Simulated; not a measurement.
## AlN: phonon heat capacity and phonon entropy against temperature

All results are calculated. Plane-wave density functional theory, PAW datasets, Gaussian smearing 0.05 eV: harmonic lattice thermodynamics at fixed volume from displacements in the supercell given; kB is Boltzmann's constant.

Structure of every row (space group P6_3mc, No. 186):
```
CELL_PARAMETERS angstrom
3.11380 0.00000 0.00000
-1.55690 2.69660 0.00000
0.00000 0.00000 4.98360
ATOMIC_POSITIONS crystal
Al 0.33330 0.66670 0.00150
Al 0.66670 0.33330 0.50150
N 0.33330 0.66670 0.38350
N 0.66670 0.33330 0.88350
```

Settings of every row: paw set soft_2; functional PBEsol; spin treatment none; moment partition spheres; spin axis none; wave cutoff 420 eV; SCF start atoms; lower state search light; symmetry use detected; k mesh of unit cell 8x8x6; supercell 2x2x2.

Atom first moment, atom hubbard u: 0 on all atoms.

```
row  temperature (K)  phonon heat capacity (kB per atom)  phonon entropy (kB per atom)  phonon free energy (meV per atom)
  1              200                               1.203                         0.659                              91.94
  2              300                               1.846                         1.278                               83.6
  3              400                                   ?                             ?                                  ?
  4              500                               2.469                         2.394                               51.6
  5              600                               2.613                         2.858                              28.93
  6              700                               2.707                         3.268                                2.5
  7              800                               2.772                         3.634                             -27.27
  8              900                               2.817                         3.963                             -60.02
  9             1000                                2.85                         4.262                             -95.48
```

Question: what phonon heat capacity and phonon entropy should row 3 give?

Worked fit of phonon heat capacity. At high temperature a harmonic heat capacity falls short of its limit by a term in 1/T², so take t = (100 K / T)². The shown rows have t = 0.25, 0.11111, 0.04, 0.02778, 0.02041, 0.01562, 0.01235, 0.01. Least squares give phonon heat capacity = 2.9602 − 12.6477 × t + 22.507 × t² kB per atom; a straight line predicts inner rows, each left out in turn, worse (root mean square 0.12 against 0.037 kB per atom). The rows lie off it by -0.002, 0.013, -0.021, -0.013, -0.004, 0.004, 0.010, 0.014 (root mean square 0.012 kB per atom), a smooth pattern that one more power would take up: the form is only approximate. The constant, 2.9602 kB per atom, is to be held against the harmonic limit of 3 k_B an atom. The withheld row has t = 0.0625, so the fit gives 2.9602 − 12.6477 × (0.0625) + 22.507 × (0.0625)² = 2.258 kB per atom.

The calculation gave 2.237 kB per atom. The fit lies 0.021 kB per atom (1.3 % of the column's range) above it; its largest miss of a shown row is 0.021 kB per atom.

Worked fit of phonon entropy. Entropy rises as the heat capacity times the change of ln T, so take t = ln(T / 300 K). The shown rows have t = -0.4055, 0, 0.5108, 0.6931, 0.8473, 0.9808, 1.0986, 1.204. Least squares give phonon entropy = 1.3135 + 1.86142 × t + 0.5023 × t² kB per atom; a straight line predicts inner rows, each left out in turn, worse (root mean square 0.12 against 0.026 kB per atom). The rows lie off it by 0.018, -0.035, -0.001, 0.013, 0.017, 0.012, -0.002, -0.021 (root mean square 0.018 kB per atom), a smooth pattern that one more power would take up: the form is only approximate. The slope at t = 0, 1.86 kB per atom, estimates the heat capacity at 300 K. The withheld row has t = 0.2877, so the fit gives 1.3135 + 1.86142 × (0.2877) + 0.5023 × (0.2877)² = 1.891 kB per atom.

The calculation gave 1.867 kB per atom. The fit lies 0.024 kB per atom (1.3 % of the value, 0.67 % of the column's range) above it; its largest miss of a shown row is 0.035 kB per atom.

The other values of row 3: phonon free energy 70.01 meV per atom.

Timing: the PBEsol phonon run behind this took 41 s on 4 threads of Arm Neoverse V2, with a peak memory of 1.1 GiB. Command: `dft run input.yaml --threads 4 --pin off --max-ram 7168MiB --backend cpu --events-out ev --progress --plain --runs-dir out`. The host was shared, so the time is rough. The program was a development build.
